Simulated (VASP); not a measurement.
# Al2O3 (R3m) in VASP: G0W0 quasiparticle levels with LDA

Aim: the G0W0 quasiparticle levels of Al2O3 with LDA.

Program: VASP 6.6.1. These are calculated values, not measurements. Logs are shortened: lines on timing, memory, paths and dates and some standing lists are left out, and cuts for length are marked.

### 1 The crystal as given

The structure is trigonal, space group R3m (No. 160). Conventional cell: a = 3.002 Å, b = 3.002 Å, c = 17.300 Å, α = 90.00°, β = 90.00°, γ = 120.00°. Around Al (site symmetry 3m) lie 5 O at 1.73 to 1.96 Å. Around Al (site symmetry 3m) lie 6 O at 1.96 to 1.98 Å. Around O (site symmetry 3m) lie 4 Al at 1.96 Å. O (site symmetry 3m) is surrounded by 4 Al at 1.92 to 1.98 Å. O (site symmetry 3m) has 3 Al at 1.73 Å as nearest neighbours.

Measurements of this composition are mostly on another form, of space group No. 167.

### 2 G0W0 quasiparticle levels, LDA

POSCAR

```
Al2O3
1.0
    1.5008432480      0.8665122532      5.7667137800
   -1.5008432480      0.8665122532      5.7667137800
    0.0000000000     -1.7330245065      5.7667137800
Al O
2 3
Direct
    0.3067396100      0.3067396100      0.3067396100
    0.8070612800      0.8070612800      0.8070612800
    0.1934948100      0.1934948100      0.1934948100
    0.4178758700      0.4178758700      0.4178758700
    0.9718274100      0.9718274100      0.9718274100
```

INCAR.step1

```
PREC = Accurate
ENCUT = 500
EDIFF = 1E-8
ISMEAR = 0
SIGMA = 0.01
LREAL = F
LASPH = T
NELM = 100
ALGO = Normal
LWAVE = T
LCHARG = F
KPAR = 4
```

INCAR.step2

```
PREC = Accurate
ENCUT = 500
EDIFF = 1E-8
ISMEAR = 0
SIGMA = 0.01
LREAL = F
LASPH = T
NELM = 1
ALGO = Exact
LWAVE = T
LCHARG = F
NBANDS = 301
LOPTICS = T
ISTART = 1
KPAR = 4
```

INCAR.step3

```
PREC = Accurate
ENCUT = 500
EDIFF = 1E-8
ISMEAR = 0
SIGMA = 0.01
LREAL = F
LASPH = T
ALGO = EVGW0
LWAVE = F
LCHARG = F
NELMGW = 1
NBANDS = 301
ENCUTGW = 200
NOMEGA = 50
PRECFOCK = Fast
ISTART = 1
NBANDSGW = 20
KPAR = 4
```

KPOINTS

```
regular mesh
0
Gamma
  6 6 6
```

Potentials or basis: VASP PAW LDA potentials, release 64 (Al_GW, O_GW).

Started as:

```console
$ cat potpaw_LDA.64/Al_GW/POTCAR potpaw_LDA.64/O_GW/POTCAR > POTCAR
$ cp INCAR.step1 INCAR
$ mpirun -np 4 vasp_std > vasp.out
$ cp INCAR.step2 INCAR
$ mpirun -np 4 vasp_std > vasp.out
$ cp INCAR.step3 INCAR
$ mpirun -np 4 vasp_std > vasp.out
```

OUTCAR:

```text
PREC = Accurate
   ENCUT = 500
   EDIFF = 1E-8
   ISMEAR = 0
   LREAL = F
   LASPH = T
   NELMGW = 1
   ENCUTGW = 200
   PRECFOCK = Fast
   ISTART = 1

 ion  position               nearest neighbor table
   1  0.307  0.307  0.307-   5 1.73   5 1.73   5 1.73   4 1.92   3 1.96
   2  0.807  0.807  0.807-   3 1.96   3 1.96   3 1.96   4 1.98   4 1.98   4 1.98
   3  0.193  0.193  0.193-   1 1.96   2 1.96   2 1.96   2 1.96
   4  0.418  0.418  0.418-   1 1.92   2 1.98   2 1.98   2 1.98
   5  0.972  0.972  0.972-   1 1.73   1 1.73   1 1.73

  LATTYP: Found a trigonal (rhomboedric) cell.
 ALAT       =     6.0214916558
 COS(alpha) =     0.8757511181

  Lattice vectors:

 A1 = (   1.5008432480,   0.8665122532,   5.7667137800)
 A2 = (  -1.5008432480,   0.8665122532,   5.7667137800)
 A3 = (   0.0000000000,  -1.7330245065,   5.7667137800)

Analysis of symmetry for initial positions (statically):
=====================================================================
 Subroutine PRICEL returns:
 Original cell was already a primitive cell.

 Routine SETGRP: Setting up the symmetry group for a
 trigonal (rhombohedral) supercell.

 Subroutine GETGRP returns: Found  6 space group operations
 (whereof  6 operations were pure point group operations)
 out of a pool of 12 trial point group operations.

The static configuration has the point symmetry C_3v.

Analysis of symmetry for dynamics (positions and initial velocities):
=====================================================================
 Subroutine PRICEL returns:
 Original cell was already a primitive cell.

 Routine SETGRP: Setting up the symmetry group for a
 trigonal (rhombohedral) supercell.

 Subroutine GETGRP returns: Found  6 space group operations
 (whereof  6 operations were pure point group operations)
 out of a pool of 12 trial point group operations.

The dynamic configuration has the point symmetry C_3v.

 Subroutine INISYM returns: Found  6 space group operations
 (whereof  6 operations are pure point group operations),
 and found     1 'primitive' translations

----------------------------------------------------------------------------------------

                                     Primitive cell

  volume of cell :      44.9976

  direct lattice vectors                    reciprocal lattice vectors
     1.500843248  0.866512253  5.766713780     0.333146050  0.192341962  0.057802996
    -1.500843248  0.866512253  5.766713780    -0.333146050  0.192341962  0.057802996
     0.000000000 -1.733024507  5.766713780     0.000000000 -0.384683923  0.057802996

  length of vectors
     6.021491656  6.021491656  6.021491656     0.389002452  0.389002452  0.389002452

  position of ions in fractional coordinates (direct lattice)
     0.306739610  0.306739610  0.306739610
     0.807061280  0.807061280  0.807061280
     0.193494810  0.193494810  0.193494810
     0.417875870  0.417875870  0.417875870
     0.971827410  0.971827410  0.971827410

  ion indices of the primitive-cell ions
   primitive index   ion index
                 1           1
                 2           2
                 3           3
                 4           4
                 5           5

----------------------------------------------------------------------------------------

 KPOINTS: regular mesh

Automatic generation of k-mesh.
 Grid dimensions read from file:
 generate k-points for:    6    6    6

 Generating k-lattice:

  Cartesian coordinates                     Fractional coordinates (reciprocal lattice)
     0.055524342  0.032056994  0.009633833     0.166666667  0.000000000  0.000000000
    -0.055524342  0.032056994  0.009633833     0.000000000  0.166666667  0.000000000
     0.000000000 -0.064113987  0.009633833     0.000000000  0.000000000  0.166666667

  Length of vectors
     0.064833742  0.064833742  0.064833742

  Shift w.r.t. Gamma in fractional coordinates (k-lattice)
     0.000000000  0.000000000  0.000000000

 Subroutine IBZKPT returns following result:
 ===========================================

 Found     32 irreducible k-points:

 Following reciprocal coordinates:
            Coordinates               Weight
  0.000000  0.000000  0.000000      1.000000
  0.166667  0.000000 -0.000000      6.000000
  0.333333 -0.000000 -0.000000      6.000000
  0.500000 -0.000000 -0.000000      3.000000
  0.166667  0.166667 -0.000000      6.000000
  0.333333  0.166667  0.000000     12.000000
[... 16 lines left out ...]
  0.500000  0.500000  0.166667      6.000000
 -0.333333  0.500000  0.166667     12.000000
 [... further k-points ...]
   k-points           NKPTS =     32   k-points in BZ     NKDIM =    216   number of bands    NBANDS=    301
   number of dos      NEDOS =    301   number of ions     NIONS =      5
   total plane-waves  NPLWV = 110592
   dimension x,y,z NGX =    48 NGY =   48 NGZ =   48
   dimension x,y,z NGXF=    96 NGYF=   96 NGZF=   96
   ions per type =               2   3
   NGX,Y,Z   is equivalent  to a cutoff of  13.25, 13.25, 13.25 a.u.
   NGXF,Y,Z  is equivalent  to a cutoff of  26.50, 26.50, 26.50 a.u.
 SYSTEM =  unknown system
   PREC   = accura    normal or accurate (medium, high low for compatibility)
   ISTART =      1    job   : 0-new  1-cont  2-samecut
   ICHARG =      0    charge: 1-file 2-atom 10-const
   ISPIN  =      1    spin polarized calculation?
   LNONCOLLINEAR =      F non collinear calculations
   LSORBIT =      F    spin-orbit coupling
   LASPH  =      T    aspherical Exc in radial PAW
   ENCUT  =  500.0 eV  36.75 Ry    6.06 a.u.  10.98 10.98 10.98*2*pi/ulx,y,z
   NELM   =     60;   NELMIN=  2; NELMDL=  0     # of ELM steps
   EDIFF  = 0.1E-07   stopping-criterion for ELM
   LREAL  =      F    real-space projection
   EDIFFG = 0.1E-06   stopping-criterion for IOM
   NSW    =      0    number of steps for IOM
   IBRION =     -1    ionic relax: 0-MD 1-quasi-New 2-CG
   NFREE  =      0    steps in history (QN), initial steepest desc. (CG)
   ISIF   =      0    stress and relaxation
   ISYM   =      3    0-nonsym 1-usesym 2-fastsym
   POTIM  = 0.5000    time-step for ionic-motion
   TEBEG  =    0.0;   TEEND  =   0.0 temperature during run
   PSTRESS=    0.0 pullay stress
   NELECT =      24.0000    total number of electrons
   NUPDOWN=      -1.0000    fix difference up-down
   EMIN   =  10.00;   EMAX   =-10.00  energy-range for DOS
   EFERMI =   0.00;   METHOD = LEGACY
   ISMEAR =     0;   SIGMA  =   0.01  broadening in eV -4-tet -1-fermi 0-gaus
   EFERMI_NEDOS =   21; number of points for ismear=-14 and -15
   IALGO  =     38    algorithm
   IMIX   =      4    mixing-type and parameters
     AMIX     =   0.40;   BMIX     =  1.00
     AMIX_MAG =   1.60;   BMIX_MAG =  1.00
  volume/ion in A,a.u.               =       9.00        60.73
  Fermi-wavevector in a.u.,A,eV,Ry     =   1.327645  2.508886 23.982196  1.762642
  Thomas-Fermi vector in A             =   2.456942
   LORBIT       =      0    0 simple, 1 ext, 2 COOP (PROOUT), +10 PAW based schemes
   GGA     = CA    functional components
   LHFCALC =     T    Hartree Fock is set to
   PRECFOCK=fast      Normal, Fast or Accurate (Low or Medium for compatibility)
   ENCUT4O =  -1.0   cutoff for four orbital integrals eV
   NKREDX  =     1    reduce k-point grid by
   NKREDY  =     1    reduce k-point grid by
   NKREDZ  =     1    reduce k-point grid by
   AEXX    =    1.0000 exact exchange contribution
   HFSCREEN=    0.0000 screening length (either q_TF or 0.3 A-1)
   HFSCREENC=   0.0000 screening length for correlation (either q_TF or 0.3 A-1)
   ENCUTFOCK=  -1.0 apply spherical cutoff to Coloumb kernel
   IVDW    =     0    specifies the selected vdW correction
   LEPSILON=     F    determine dielectric tensor
   LRPA    =     F    only Hartree local field effects (RPA)
   LRPAFORCE           =     F    calculate RPA forces
   ENCUTGW             = 200.0    cutoff for response function in eV
   ENCUTGWSOFT         = 160.0    soft cutoff for Coulomb kernel in GW response function in eV
   ENCUTLF             =  -1.0    cutoff for local field effects
   NELMGW              =     1    number of iterations in solving QP/BSE equation
   NELMHF              =     1    number of iterations in the inner HF iteration
   NKREDLFX            =     1    NKREDLFY  =   1   NKREDLFZ  =   1
 non-spin polarized calculation
 Gauss-broadening in eV      SIGMA  =   0.01
  energy-cutoff  :      500.00
  volume of cell :       45.00
 maximum number of plane-waves:      1170
 NGX is ok and might be reduce to    48
  NGX = 24; NGY = 24; NGZ = 24
   NGX = 21   NGY = 21   NGZ = 21
 maximum number of plane-waves:       300

 QP shifts <psi_nk| G(iteration)W_0 |psi_nk>: iteration 1
 for sc-GW calculations column KS-energies equals QP-energies in previous step
 and V_xc(KS)=  KS-energies - (<T + V_ion + V_H > + <T+V_H+V_ion>^1  + <V_x>^1)

 k-point   1 :       0.0000    0.0000    0.0000
  band No.  KS-energies  QP-energies   sigma(KS)   V_xc(KS)     V^pw_x(r,r')   Z            occupation Imag(sigma)

      1     -14.4029     -16.9923     -21.4177     -17.8538     -29.9071       0.7266       2.0000       1.1746
      2     -12.5957     -15.1835     -22.1149     -18.6671     -30.4595       0.7506       2.0000       1.1322
      3     -11.4272     -13.9118     -22.3222     -18.9821     -30.6831       0.7439       2.0000       1.1009
      4       0.1487      -1.4708     -19.2394     -17.1270     -23.5795       0.7667       2.0000       0.1359
      5       0.7027      -0.9885     -19.3902     -17.1980     -23.7648       0.7715       2.0000       0.1320
      6       1.3042      -0.2631     -21.2967     -19.3146     -25.2257       0.7908       2.0000       0.0998
[... 12 lines left out ...]
     19      18.9153      20.7929      -9.1805     -11.4603      -4.2326       0.8236       0.0000      -0.1070
     20      18.9153      20.7929      -9.1805     -11.4603      -4.2326       0.8236       0.0000      -0.1070

 k-point   2 :       0.1667    0.0000   -0.0000
  band No.  KS-energies  QP-energies   sigma(KS)   V_xc(KS)     V^pw_x(r,r')   Z            occupation Imag(sigma)

      1     -14.1146     -16.7235     -21.6458     -18.0754     -30.0922       0.7307       2.0000       1.1432
      2     -12.4369     -15.0193     -22.2125     -18.7716     -30.5590       0.7505       2.0000       1.1245
      3     -11.3129     -13.8058     -22.4978     -19.1543     -30.8562       0.7456       2.0000       1.0916
      4      -0.5273      -2.1995     -19.2029     -17.0296     -23.4808       0.7694       2.0000       0.1342
      5       0.4331      -1.2409     -19.1220     -16.9475     -23.4498       0.7699       2.0000       0.1324
      6       1.1366      -0.4529     -21.0934     -19.0807     -25.0307       0.7897       2.0000       0.1007
[... 12 lines left out ...]
     19      18.5697      20.4379     -10.3864     -12.6622      -5.5261       0.8209       0.0000      -0.1028
     20      19.6160      21.5809      -9.7020     -12.1111      -4.5809       0.8156       0.0000      -0.1203
[... 487 lines left out ...]
      4      -1.4825      -3.2422     -18.7147     -16.4304     -22.9250       0.7704       2.0000       0.1370
      5      -0.1755      -1.8416     -18.3793     -16.2067     -22.6181       0.7669       2.0000       0.1380
      6       0.1705      -1.4645     -18.8440     -16.7118     -23.1445       0.7668       2.0000       0.1350
[... 12 lines left out ...]
     19      18.5439      20.4203     -10.9288     -13.2204      -6.1039       0.8188       0.0000      -0.0970
     20      19.6374      21.6318      -9.6923     -12.1305      -4.5620       0.8180       0.0000      -0.1196

 k-point  24 :      -0.3333    0.5000    0.1667
  band No.  KS-energies  QP-energies   sigma(KS)   V_xc(KS)     V^pw_x(r,r')   Z            occupation Imag(sigma)

      1     -12.9937     -15.7051     -22.9440     -19.3054     -31.2370       0.7452       2.0000       0.9919
      2     -11.8391     -14.3629     -22.3454     -18.9635     -30.7246       0.7463       2.0000       1.1315
      3     -11.2141     -13.7282     -22.8286     -19.4763     -31.1830       0.7500       2.0000       1.0753
      4      -1.8332      -3.6164     -18.4066     -16.0862     -22.6525       0.7685       2.0000       0.1432
      5      -0.6354      -2.3077     -18.0393     -15.8491     -22.3039       0.7635       2.0000       0.1456
      6       0.0007      -1.6806     -19.5564     -17.3984     -23.6271       0.7791       2.0000       0.1169
[... 12 lines left out ...]
     19      18.5517      20.4834     -11.3859     -13.7645      -6.4726       0.8121       0.0000      -0.1025
     20      19.8859      21.9268     -10.8078     -13.3326      -5.5873       0.8084       0.0000      -0.1279

 [... further k-points ...]
```

It took 52 min on 4 MPI ranks of Intel Xeon Platinum 8488C (Sapphire Rapids), shared host; peak memory 2.2 GiB.

Results:

| Quantity | Value |
| --- | --- |
| Band gap on the k mesh, mean-field level | 4.22 eV, direct |
| Quasiparticle gap | 6.76 eV |
| Least direct quasiparticle gap | 6.76 eV |

Caveat: bands, screening cutoff and mesh are small and nothing is extrapolated, so the quasiparticle values aren't converged. A k mesh can miss the band edges.
